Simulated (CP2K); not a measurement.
# AlP (F-43m) in CP2K: notebook, part 3 of 3

CP2K 2026.2.

## (5) Band structure, PBE

Input file alp_bands.inp:

```
&GLOBAL
  PROJECT alp_bands
  RUN_TYPE ENERGY_FORCE
  PRINT_LEVEL LOW
&END GLOBAL
&FORCE_EVAL
  METHOD QS
  STRESS_TENSOR ANALYTICAL
  &DFT
    BASIS_SET_FILE_NAME BASIS_pob
    POTENTIAL_FILE_NAME POTENTIAL_UZH
    &MGRID
      CUTOFF 500
      REL_CUTOFF 60
      NGRIDS 5
    &END MGRID
    &QS
      METHOD GAPW
      EPS_DEFAULT 1.0E-9
    &END QS
    &KPOINTS
      SCHEME MONKHORST-PACK 8 8 8
      GAMMA_CENTERED T
      SYMMETRY T
      SYMMETRY_BACKEND SPGLIB
    &END KPOINTS
    &SCF
      SCF_GUESS ATOMIC
      EPS_SCF 1.0E-6
      MAX_SCF 100
      ADDED_MOS 10
      CHOLESKY OFF
      EPS_EIGVAL 1.0E-7
      &DIAGONALIZATION ON
        ALGORITHM STANDARD
      &END DIAGONALIZATION
      &MIXING ON
        METHOD BROYDEN_MIXING
        ALPHA 0.2
        BETA 1.5
        NBUFFER 8
      &END MIXING
      &SMEAR ON
        METHOD FERMI_DIRAC
        ELECTRONIC_TEMPERATURE [K] 580.226
      &END SMEAR
    &END SCF
    &XC
      &XC_FUNCTIONAL
        &GGA_X_PBE
        &END GGA_X_PBE
        &GGA_C_PBE
        &END GGA_C_PBE
      &END XC_FUNCTIONAL
    &END XC
    &PRINT
      &KPOINTS ON
      &END KPOINTS
      &MULLIKEN ON
      &END MULLIKEN
      &MO ON
        ENERGIES T
        OCCUPATION_NUMBERS T
        &EACH
          QS_SCF 0
        &END EACH
        ADD_LAST NUMERIC
      &END MO
      &BAND_STRUCTURE
        FILE_NAME bands.bs
        ADDED_MOS 4
        &KPOINT_SET
          UNITS B_VECTOR
          NPOINTS 6
          SPECIAL_POINT GAMMA 0.00000000 0.00000000 0.00000000
          SPECIAL_POINT X 0.50000000 0.00000000 0.50000000
          SPECIAL_POINT W 0.50000000 0.25000000 0.75000000
          SPECIAL_POINT K 0.37500000 0.37500000 0.75000000
          SPECIAL_POINT GAMMA 0.00000000 0.00000000 0.00000000
          SPECIAL_POINT L 0.50000000 0.50000000 0.50000000
          SPECIAL_POINT U 0.62500000 0.25000000 0.62500000
          SPECIAL_POINT W 0.50000000 0.25000000 0.75000000
          SPECIAL_POINT L 0.50000000 0.50000000 0.50000000
          SPECIAL_POINT K 0.37500000 0.37500000 0.75000000
        &END KPOINT_SET
        &KPOINT_SET
          UNITS B_VECTOR
          NPOINTS 6
          SPECIAL_POINT U 0.62500000 0.25000000 0.62500000
          SPECIAL_POINT X 0.50000000 0.00000000 0.50000000
        &END KPOINT_SET
      &END BAND_STRUCTURE
    &END PRINT
  &END DFT
  &SUBSYS
    &CELL
      A 3.8544390642 0.0000000000 0.0000000000
      B 1.9272195321 3.3380421470 0.0000000000
      C 1.9272195321 1.1126807157 3.1471363174
      PERIODIC XYZ
    &END CELL
    &COORD
      SCALED
      P   0.7500000000 0.7500000000 0.7500000000
      Al  0.0000000000 0.0000000000 0.0000000000
    &END COORD
    &KIND P
      BASIS_SET pob-DZVP-rev2
      POTENTIAL ALL
      LEBEDEV_GRID 110
      RADIAL_GRID 80
    &END KIND
    &KIND Al
      BASIS_SET pob-DZVP-rev2
      POTENTIAL ALL
      LEBEDEV_GRID 110
      RADIAL_GRID 80
    &END KIND
    &PRINT
      &ATOMIC_COORDINATES ON
      &END ATOMIC_COORDINATES
      &CELL ON
      &END CELL
      &SYMMETRY ON
      &END SYMMETRY
    &END PRINT
  &END SUBSYS
  &PRINT
    &FORCES ON
    &END FORCES
    &STRESS_TENSOR ON
    &END STRESS_TENSOR
  &END PRINT
&END FORCE_EVAL
```

Potentials or basis: all electrons (GAPW); pob-DZVP-rev2 basis.

Command:

```sh
$ OMP_NUM_THREADS=1 cp2k.psmp -i alp_bands.inp -o alp_bands.out
```

alp_bands.out:

```text

 CP2K| version string:                                       CP2K version 2026.2
 CP2K| Input file name                                             alp_bands.inp

 GLOBAL| Force Environment number                                              1
 GLOBAL| Basis set file name                                           BASIS_pob
 GLOBAL| Potential file name                                       POTENTIAL_UZH
 GLOBAL| MM Potential file name                                     MM_POTENTIAL
 GLOBAL| Coordinate file name                                      __STD_INPUT__
 GLOBAL| Method name                                                        CP2K
 GLOBAL| Project name                                                  alp_bands
 GLOBAL| Run type                                                   ENERGY_FORCE
 GLOBAL| FFT library                                                       FFTW3
[... 6 lines left out ...]
 GLOBAL| Total number of message passing processes                             1
 GLOBAL| Number of threads for this process                                    1
 GLOBAL| CPU model name                                                  UNKNOWN

 CELL| Volume [angstrom^3]:                                            40.491937
 CELL| Vector a [angstrom]:       3.854     0.000     0.000   |a| =     3.854439
 CELL| Vector b [angstrom]:       1.927     3.338     0.000   |b| =     3.854439
 CELL| Vector c [angstrom]:       1.927     1.113     3.147   |c| =     3.854439
 CELL| Angle (b,c), alpha [degree]:                                    60.000000
 CELL| Angle (a,c), beta  [degree]:                                    60.000000
 CELL| Angle (a,b), gamma [degree]:                                    60.000000
 CELL| Numerically orthorhombic:                                              NO
 CELL| Periodicity                                                           XYZ

 CELL_REF| Volume [angstrom^3]:                                        40.491937
 CELL_REF| Vector a [angstrom     3.854     0.000     0.000   |a| =     3.854439
 CELL_REF| Vector b [angstrom     1.927     3.338     0.000   |b| =     3.854439
 CELL_REF| Vector c [angstrom     1.927     1.113     3.147   |c| =     3.854439
 CELL_REF| Angle (b,c), alpha [degree]:                                60.000000
 CELL_REF| Angle (a,c), beta  [degree]:                                60.000000
 CELL_REF| Angle (a,b), gamma [degree]:                                60.000000
 CELL_REF| Numerically orthorhombic:                                          NO
 CELL_REF| Periodicity                                                       XYZ
[... 161 lines left out ...]
 MO|      3              -5.916081            -160.984763               2.000000
 MO|      4              -4.137356            -112.583182               2.000000
 MO|      5              -4.137356            -112.583182               2.000000
 MO|      6              -4.137345            -112.582872               2.000000
[... 415 lines left out ...]
 MO|     23               0.897100              24.411328               0.000000
 MO|     24               1.007721              27.421490               0.000000
 MO| Sum:                                                              28.000000
 MO| E(Fermi):            0.227159 a.u.          6.181315 eV
 MO| Band gap:            0.202920 a.u.          5.521721 eV

 [... the levels of further k-points ...]

 !-----------------------------------------------------------------------------!
                     Mulliken Population Analysis

 #  Atom  Element  Kind  Atomic population                           Net charge
       1     P        1         14.989901                              0.010099
       2     Al       2         13.010099                             -0.010099
 # Total charge                             28.000000                 -0.000000

 !-----------------------------------------------------------------------------!

 KPOINTS| Band Structure Calculation
 KPOINTS| Number of k-point sets                                               2
 KPOINTS| Number of added MOs/bands                                            4
 KPOINTS| Number of k-points in set    1                                      55
 KPOINTS| In units of b-vector [2pi/Bohr]
 KPOINTS| Special point     1       GAMMA     0.000000     0.000000     0.000000
 KPOINTS| Special point     2           X     0.500000     0.000000     0.500000
 KPOINTS| Special point     3           W     0.500000     0.250000     0.750000
 KPOINTS| Special point     4           K     0.375000     0.375000     0.750000
 KPOINTS| Special point     5       GAMMA     0.000000     0.000000     0.000000
 KPOINTS| Special point     6           L     0.500000     0.500000     0.500000
 KPOINTS| Special point     7           U     0.625000     0.250000     0.625000
 KPOINTS| Special point     8           W     0.500000     0.250000     0.750000
 KPOINTS| Special point     9           L     0.500000     0.500000     0.500000
 KPOINTS| Special point    10           K     0.375000     0.375000     0.750000
 KPOINTS| Number of k-points in set    2                                       7
 KPOINTS| In units of b-vector [2pi/Bohr]
 KPOINTS| Special point     1           U     0.625000     0.250000     0.625000
 KPOINTS| Special point     2           X     0.500000     0.000000     0.500000

 ENERGY| Total FORCE_EVAL ( QS ) energy [hartree]           -583.445035676380826

 FORCES| Atomic forces [hartree/bohr]
 FORCES|   Atom     x               y               z               |f|
 FORCES|      1 -1.04608299E-08 -5.97069487E-09 -4.05615437E-09   1.27094669E-08
 FORCES|      2  3.85981130E-08  2.22157187E-08  1.55431306E-08   4.71692844E-08
 FORCES| Sum     2.81372830E-08  1.62450239E-08  1.14869762E-08
 FORCES| Total atomic force                                       3.44609652E-08

 STRESS| Analytical stress tensor [bar]
 STRESS|                        x                   y                   z
 STRESS|      x        4.29574094586E+04  -5.80689064449E-01  -4.09531346152E-01
 STRESS|      y       -5.80689064449E-01   4.29580851283E+04  -2.38337282970E-01
 STRESS|      z       -4.09531346152E-01  -2.38337282970E-01   4.29582438789E+04
 STRESS| 1/3 Trace                                             4.29579128219E+04
 STRESS| Determinant                                           7.92737708177E+13

 STRESS| Eigenvectors and eigenvalues of the analytical stress tensor [bar]
 STRESS|                        1                   2                   3
 STRESS| Eigenvalues   4.29569074805E+04   4.29584112159E+04   4.29584197694E+04
 STRESS|      x           0.816751583383     -0.417144860232     -0.398631429548
 STRESS|      y           0.470365667650      0.081229417535      0.878725167742
 STRESS|      z           0.334175088447      0.905202710617     -0.262554876079
```

bands.bs:

```text
# Set 1: 10 special points, 55 k-points, 28 bands
#  Special point 1          0.00000000     0.00000000     0.00000000  GAMMA
#  Special point 2          0.50000000     0.00000000     0.50000000  X
#  Special point 3          0.50000000     0.25000000     0.75000000  W
#  Special point 4          0.37500000     0.37500000     0.75000000  K
#  Special point 5          0.00000000     0.00000000     0.00000000  GAMMA
#  Special point 6          0.50000000     0.50000000     0.50000000  L
#  Special point 7          0.62500000     0.25000000     0.62500000  U
#  Special point 8          0.50000000     0.25000000     0.75000000  W
#  Special point 9          0.50000000     0.50000000     0.50000000  L
#  Special point 10         0.37500000     0.37500000     0.75000000  K
#  Point 1      Spin 1:     0.00000000     0.00000000     0.00000000       0.01818182
#   Band    Energy [eV]     Occupation
       1 -2066.06168662     2.00000000
       2 -1498.06527864     2.00000000
       3  -160.98320094     2.00000000
       4  -112.58326637     2.00000000
       5  -112.58326637     2.00000000
       6  -112.58326635     2.00000000
[... 20 lines left out ...]
      27    35.97633218     0.00000000
      28    35.97633218     0.00000000
[... 1408 lines left out ...]
      27    31.21853101     0.00000000
      28    35.41652828     0.00000000
#  Point 49     Spin 1:     0.50000000     0.50000000     0.50000000       0.01818182
#   Band    Energy [eV]     Occupation
       1 -2066.06400752     2.00000000
       2 -1498.06896827     2.00000000
       3  -160.98507264     2.00000000
       4  -112.58316715     2.00000000
       5  -112.58316714     2.00000000
       6  -112.58277967     2.00000000
[... 9 lines left out ...]
      16    10.30347941     0.00000000
      17    10.30347941     0.00000000
      18    14.609
```

What came out:

- Free energy: -15876.3468 eV
- Pressure: 4.3 GPa
- Band gap on the k mesh: 1.62 eV, indirect (least direct gap 3.63 eV)
- Band gap along the path: 1.62 eV, indirect (least direct gap 3.63 eV)
- Mulliken charges: P +0.01; Al -0.01 e

Levels at the corners of the path, in eV from the valence-band top:
```csv
point,band 11,band 12,band 13,band 14,band 15,band 16,band 17,band 18,band 19
Γ,-11.55,0.00,0.00,0.00,3.63,4.56,4.56,4.56,9.47
X,-9.21,-5.45,-2.27,-2.27,1.62,2.64,11.26,11.26,12.99
W,-9.17,-5.06,-3.32,-2.98,4.47,6.03,6.80,6.89,11.95
K,-9.25,-5.17,-3.58,-1.88,2.56,5.37,8.95,9.57,9.80
Γ,-11.55,0.00,0.00,0.00,3.63,4.56,4.56,4.56,9.47
L,-9.90,-5.69,-0.85,-0.85,3.18,4.94,4.94,9.25,12.56
U,-9.25,-5.17,-3.58,-1.88,2.56,5.37,8.95,9.57,9.80
W,-9.17,-5.06,-3.32,-2.98,4.47,6.03,6.80,6.89,11.95
L,-9.90,-5.69,-0.85,-0.85,3.18,4.94,4.94,9.25,12.56
K,-9.25,-5.17,-3.58,-1.88,2.56,5.37,8.95,9.57,9.80
U,-9.25,-5.17,-3.58,-1.88,2.56,5.37,8.95,9.57,9.80
X,-9.21,-5.45,-2.27,-2.27,1.62,2.64,11.26,11.26,12.99
```

Caveat: Mulliken charges move with the basis; the basis of atomic orbitals isn't converged, which shifts pressures, moduli and gaps.

## (6) Band structure, PBE

alp_bands.inp: that of step 5 with these lines changed.

```diff
@@ -107,3 +107,3 @@
     &KIND P
-      BASIS_SET pob-DZVP-rev2
+      BASIS_SET pob-TZVP-rev2
       POTENTIAL ALL
@@ -113,3 +113,3 @@
     &KIND Al
-      BASIS_SET pob-DZVP-rev2
+      BASIS_SET pob-TZVP-rev2
       POTENTIAL ALL
```

Potentials or basis: all electrons (GAPW); pob-TZVP-rev2 basis.

Command:

```sh
$ OMP_NUM_THREADS=1 cp2k.psmp -i alp_bands.inp -o alp_bands.out
```

Hardware: 1 thread of Arm Neoverse V1, shared host.

The run converged. Its results:

- Free energy: -15880.7241 eV
- Pressure: 1.4 GPa
- Band gap on the k mesh: 2.91 eV, indirect (least direct gap 3.82 eV)
- Band gap along the path: 2.93 eV, indirect (least direct gap 3.82 eV)
- Mulliken charges: P -0.76; Al +0.76 e

Levels at the corners of the path, in eV from the valence-band top:
```tsv
point	band 11	band 12	band 13	band 14	band 15	band 16	band 17	band 18
Γ	-11.60	0.00	0.00	0.00	3.82	4.65	4.65	4.65
X	-9.20	-5.42	-2.22	-2.22	3.13	3.67	11.49	11.49
W	-9.14	-5.03	-3.23	-2.83	6.33	7.49	7.55	8.19
K	-9.23	-5.13	-3.46	-1.82	3.70	6.90	9.38	10.16
Γ	-11.60	0.00	0.00	0.00	3.82	4.65	4.65	4.65
L	-9.88	-5.64	-0.84	-0.84	3.31	5.88	5.88	11.82
U	-9.23	-5.13	-3.46	-1.82	3.70	6.90	9.38	10.16
W	-9.14	-5.03	-3.23	-2.83	6.33	7.49	7.55	8.19
L	-9.88	-5.64	-0.84	-0.84	3.31	5.88	5.88	11.82
K	-9.23	-5.13	-3.46	-1.82	3.70	6.90	9.38	10.16
U	-9.23	-5.13	-3.46	-1.82	3.70	6.90	9.38	10.16
X	-9.20	-5.42	-2.22	-2.22	3.13	3.67	11.49	11.49
```

Caveat: Mulliken charges move with the basis; the basis of atomic orbitals isn't converged, which shifts pressures, moduli and gaps.

## (7) The runs side by side

```csv
potentials or basis,quickstep method,MIXING ALPHA,CUTOFF of the grids,gap on the mesh (eV),pressure (GPa)
"GTH_POTENTIALS P GTH-PBE-q5, Al GTH-PBE-q3; TZVP-MOLOPT-GTH, TZVP-MOLOPT-SR-GTH basis",GPW,0.4,450 Ry,1.63,2.6
"POTENTIAL_UZH P GTH-PBE-q5, Al GTH-PBE-q3; TZVP-MOLOPT-PBE-GTH basis",GPW,0.4,450 Ry,1.64,2.8
"POTENTIAL_UZH P GTH-PBE-q5, Al GTH-PBE-q3; TZV2P-MOLOPT-PBE-GTH basis",GPW,0.4,450 Ry,1.60,2.5
all electrons (GAPW); pob-DZVP-rev2 basis,GAPW,0.2,500 Ry,1.62,4.3
all electrons (GAPW); pob-TZVP-rev2 basis,GAPW,0.2,500 Ry,2.91,1.4
```

Alike in all rows: task band structure; level PBE; no spin polarisation; cell as given; k mesh 8 × 8 × 8; smearing fermi-dirac 0.05 eV.

Caveats: the basis of atomic orbitals isn't converged, which shifts pressures, moduli and gaps.

Total energies depend on the potentials used, so only differences within one code and one set of settings carry meaning.

## (8) How close it comes

Step 2. A measured gap of AlP is 2.505 eV (indirect; 4.2 K; a printed reference work, data compilation); the calculated 1.63 eV misses it by -0.88 eV. The value is that of PBE in an atomic basis (GTH_POTENTIALS P GTH-PBE-q5, Al GTH-PBE-q3; TZVP-MOLOPT-GTH, TZVP-MOLOPT-SR-GTH basis), whose error adds to the functional's,, without temperature or zero-point motion. Semilocal functionals fall short of measured gaps as a rule.

Step 3. A measured gap of AlP is 2.505 eV (indirect; 4.2 K; a printed reference work, data compilation); the calculated 1.64 eV misses it by -0.87 eV. The value is that of PBE in an atomic basis (POTENTIAL_UZH P GTH-PBE-q5, Al GTH-PBE-q3; TZVP-MOLOPT-PBE-GTH basis), whose error adds to the functional's,, without temperature or zero-point motion. Semilocal functionals fall short of measured gaps as a rule.

Step 4. Against the measured gap of AlP, 2.505 eV (indirect; 4.2 K; a printed reference work, data compilation), the calculated 1.60 eV is off by -0.90 eV. The value is that of PBE in an atomic basis (POTENTIAL_UZH P GTH-PBE-q5, Al GTH-PBE-q3; TZV2P-MOLOPT-PBE-GTH basis), whose error adds to the functional's,, without temperature or zero-point motion. Semilocal functionals fall short of measured gaps as a rule.

Step 5. Against the measured gap of AlP, 2.505 eV (indirect; 4.2 K; a printed reference work, data compilation), the calculated 1.62 eV is off by -0.88 eV. The value is that of PBE in an atomic basis (all electrons (GAPW); pob-DZVP-rev2 basis), whose error adds to the functional's,, without temperature or zero-point motion. Semilocal functionals fall short of measured gaps as a rule.

Step 6. Measured gap of AlP: 2.505 eV (indirect; 4.2 K; a printed reference work, data compilation). This calculation gives 2.91 eV (+0.40 eV). The value is that of PBE in an atomic basis (all electrons (GAPW); pob-TZVP-rev2 basis), whose error adds to the functional's, on a finite k mesh, which can miss the band edges, without temperature or zero-point motion.
